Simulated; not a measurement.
## AlGaP2: C interstitial

All numbers below come from DFT PBE, scalar-relativistic, plane waves, PAW. Run with 420 eV cutoff, 2×2×2 k-mesh, shifted by half a step, Gaussian smearing of 0.01 eV, collinear spin in charge +1, +3 alone.

Host crystal, relaxed:

```yaml
crystal:
  lattice:
    - [3.89608, 0.00000, 0.00000]
    - [0.00000, 3.89608, 0.00000]
    - [0.00000, 0.00000, 5.50200]
  atoms:
    - { symbol: Al, position: [0.50000, 0.50000, 0.50000] }
    - { symbol: Ga, position: [0.00000, 0.00000, 0.00000] }
    - { symbol: P, position: [0.00000, 0.50000, 0.25116] }
    - { symbol: P, position: [0.50000, 0.00000, 0.74884] }
```

Supercell of 32 atoms, rows in host cell vectors: 0 -2 1; 0 2 1; -2 0 -1. Atoms relax at the host's cell from a start displaced at random by 0.06 Å near the defect, so other minima may exist. The cell is small, so energies carry finite-size errors of tenths of an eV. The host's Kohn–Sham gap is 1.63 eV. Atoms are taken from and returned to the elements' standard states. Charged cells are corrected for image charges with the computed static dielectric tensor (mean 11.6) and aligned with the host's potential at far atoms (alignment terms reach 0.09 eV; the program doubts the alignment in some charges, where it is up to 0.09 eV). No band-filling term is added, and the Fermi level counts from the host's valence band top.

Defect: C interstitial set at (0.500, 0.500, 0.000) of the host cell. In charges +3, +2, +1, 0 some atom moved by up to 1.7 Å, so the relaxed defect can differ in kind from the start. Before relaxation its nearest neighbours are 4 P at 2.39 Å, 2 Al at 2.75 Å, 4 Ga at 2.75 Å.

| charge | E_f at the valence band top (eV) | over the neutral state (eV) | moment (μB) | largest move (Å) | atoms near the site |
| --- | --- | --- | --- | --- | --- |
| +3 | 4.87 | 0.26 | 0.50 | 1.60 | 2 P at 1.73 Å, 1 Ga at 1.99 Å |
| +2 | 3.85 | -0.76 | 0.00 | 1.71 | 2 P at 1.77 Å, 1 Ga at 1.93 Å |
| +1 | 3.81 | -0.80 | 1.00 | 1.69 | 2 P at 1.79 Å, 1 Ga at 1.90 Å |
| 0 | 4.61 | 0.00 | 0.00 | 1.70 | 2 P at 1.80 Å, 1 Ga at 1.90 Å |

Among the charges computed the stable one is +1 at the valence band top, changing to 0 at 0.80 eV. In charge +3 the extra carrier would gain by moving to a band edge of the host, so it isn't bound in the gap. In charge +3 the cell has partly filled bands: a level of the defect may be part filled, the carrier may sit in the host's bands, or levels may cross between the k points, so transitions that involve it are doubtful. Other sites of the defect weren't tried. Fractional moments come from partly filled bands of the small cell.

Timing: 9 of the runs behind this took 1.9 s to 4 min of wall time each (median 28 s), on 1 to 4 threads of Arm Neoverse V2 or Intel Xeon Platinum 8488C (Sapphire Rapids), where recorded. Of these: PBE single point (32 atoms), 7.1 s on 4 threads; PBE relaxation (4 runs, 33 atoms), 59 s to 4 min each on 4 threads. Launch command of the longest: `dft run input.yaml --threads 4 --pin off --max-ram 10240MiB --backend cpu --events-out ev --progress --plain --runs-dir out`. The times give a sense of scale, and aren't a controlled comparison. Some machines were shared, so the times are rough. The program was a development build.
